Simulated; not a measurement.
This guess for Ti2AlC is about to be relaxed.

```cif
data_structure
_symmetry_space_group_name_H-M 'P 1'
_symmetry_Int_Tables_number 1
_cell_length_a 3.8594
_cell_length_b 3.8594
_cell_length_c 4.4648
_cell_angle_alpha 101.021
_cell_angle_beta 101.021
_cell_angle_gamma 88.468
_cell_volume 64.07
loop_
_atom_site_label
_atom_site_type_symbol
_atom_site_fract_x
_atom_site_fract_y
_atom_site_fract_z
_atom_site_occupancy
Ti1 Ti 0.50000 0.50000 0.00000 1
Ti2 Ti 0.50000 0.50000 0.50000 1
Al1 Al 0.00000 0.00000 0.50000 1
C1 C 0.00000 0.00000 0.00000 1
```

Level of theory: DFT PBE, scalar-relativistic, plane waves, PAW. Cutoff 420 eV, Gaussian smearing, Γ-centred meshes. Cell and atoms relax first on a coarse mesh and then on a finer one. In between, the cell is made exact in the group found at 0.06 Å. In metals the finer mesh still leaves noise of several meV/atom or more. The steps can't lower the symmetry of their start. No spin polarisation in the relaxation; trial moments died out in a coarse test.

A guess keeps its type if space group and coordination stay and the shape of the cell changes little (axis ratios within about 15 %, angles within 6°); the volume may change.

Question: Will the relaxed cell still be of the starting type?

Answer: It doesn't keep its type. The symmetry goes from C2/m (No. 12) to P4/mmm (No. 123). The volume per atom shrinks by 12.3 %, from 16.0 to 14.0 Å³. The shortest distance goes from 2.23 Å (Al–C and Ti–Ti) to 2.41 Å (Ti–Al and Ti–C). Counting neighbours within 15 % of an atom's shortest distance, the start has Al 2, C 2, Ti 2 and the end Al 6, C 6, Ti 6. In detail, at the end Ti on its first site is surrounded by 4 C at 2.41 Å, 2 Al at 2.42 Å and 12 Ti at 3.41 Å; Al has 6 Ti at 2.41–2.42 Å; C is surrounded by 6 Ti at 2.41–2.42 Å; 1 more site not described.

```yaml
crystal:
  lattice:
    - [3.40926, 0.00000, 0.00000]
    - [0.00000, 3.40926, 0.00000]
    - [0.00000, 0.00000, 4.83270]
  atoms:
    - { symbol: Ti, position: [0.50000, 0.50000, 0.00000] }
    - { symbol: Ti, position: [0.00000, 0.00000, 0.50000] }
    - { symbol: Al, position: [0.50000, 0.50000, 0.50000] }
    - { symbol: C, position: [0.00000, 0.00000, 0.00000] }
```

Energies over the elements count from the elements' standard structures at the same level, with no fitted energy shifts.

Question: At what energy does it end?

Answer: +0.32 eV/atom. The separate elements lie lower, so it is unstable against them.

The last run used a 14×14×10 mesh (in the run's order of axes) for its 4-atom cell and Gaussian smearing of 0.10 eV. The reference form of C is held partly by dispersion forces, which this level lacks. Symmetry constrained the relaxation, so the result can be a saddle point. Another cell of Ti2AlC relaxed alike, in P6_3/mmc (a Materials Project cell), lies 1.04 eV/atom lower, so this cell isn't the stable form at this level.

Wall times, where recorded: PBE single point (2 runs, 4 atoms), 6.2 to 26 s each; PBE cell relaxation (4 runs, 4 to 8 atoms), 21 s to 3.7 min each. They ran on one thread of Intel Xeon at 2.5 GHz (Skylake/Cascade Lake). Launch command: `dft run input.yaml --threads 1 --pin off --max-ram 2560MiB --backend cpu --events-out ev --progress --plain --runs-dir out`. The times give a sense of scale, and aren't a controlled comparison. The hosts were shared, and the program was a development build.
